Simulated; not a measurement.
MgCl$_{2}$ (P-3m1), an elastic constant from a strain scan

Level of theory: DFT r2SCAN, scalar-relativistic, plane waves, PAW. Settings: plane waves to 500 eV, k-mesh 9×9×4 (Γ-centred), Gaussian smearing 0.05 eV. No spin polarisation. Energies are free energies at this smearing, counted from the undisturbed cell; pressure is positive in compression.

The undisturbed cell (as given, not relaxed at this level; it stands at 0.2 GPa; this form isn't the usual structure):

```
Mg Cl
1.0
     3.64100    0.00000    0.00000
    -1.82050    3.15320    0.00000
     0.00000    0.00000    5.92700
Mg Cl
1 2
Direct
  0.00000 0.00000 0.00000
  0.33333 0.66667 0.23000
  0.66667 0.33333 0.77000
```

The cell holds layers and no dispersion correction was added, so their binding is poorly described.

The cell is strained by ε times the Voigt pattern (1, -1, 0, 0, 0, 0) (xx, yy, zz, yz, xz, xy; engineering shear) with fractional coordinates fixed. The cell holds 3 atoms in V0 = 68.05 Å³. The stress column is τ = (1/V0) dE/dε, got from the stress tensor σ (compression positive) at each point as −det(1 + εP) σ : P(1 + εP)⁻¹, with P the pattern as a tensor.

| ε | ΔE (meV/atom) | τ (GPa) |
| --- | --- | --- |
| -0.0150 | 1.787 | -1.693 |
| -0.0100 | 0.791 | -1.122 |
| 0.0000 | 0.000 | 0.000 |
| 0.0050 | 0.196 | 0.552 |
| 0.0150 | 1.750 | 1.641 |
| 0.0200 | ? | ? |

**Question.** Which combination of elastic constants does this scan measure, and how large is it?

**Answer.** For small ε, τ = τ0 + Kε with K = pᵀCp, which for this pattern is C11 + C22 − 2 C12 in the Cartesian frame shown. The parabola through τ at ε = -0.0100, 0 and 0.0050 has slope K = 111 GPa at zero. The energies per cell, E = NΔE, of the same two points give K = 2[E(ε₊)/ε₊ − E(ε₋)/ε₋]/[(ε₊ − ε₋)V0] = 111 GPa, in agreement. These are clamped-ion values.

**Question.** Predict the withheld row at ε = 0.0200 from the harmonic law, and compare.

**Answer.** ΔE = V0(τ0 ε + Kε²/2)/N = 3.142 meV/atom and τ = 2.22 GPa. The calculation gives 3.102 meV/atom and 2.18 GPa, a miss of 1.3 % of the harmonic energy, so the harmonic law still holds here.

Time and hardware: 7 of the runs behind this (r2SCAN single point; inputs of 3 atoms) needed 12 to 24 s of wall time each (median 23 s), on one thread (processor not recorded). The program was a development build.
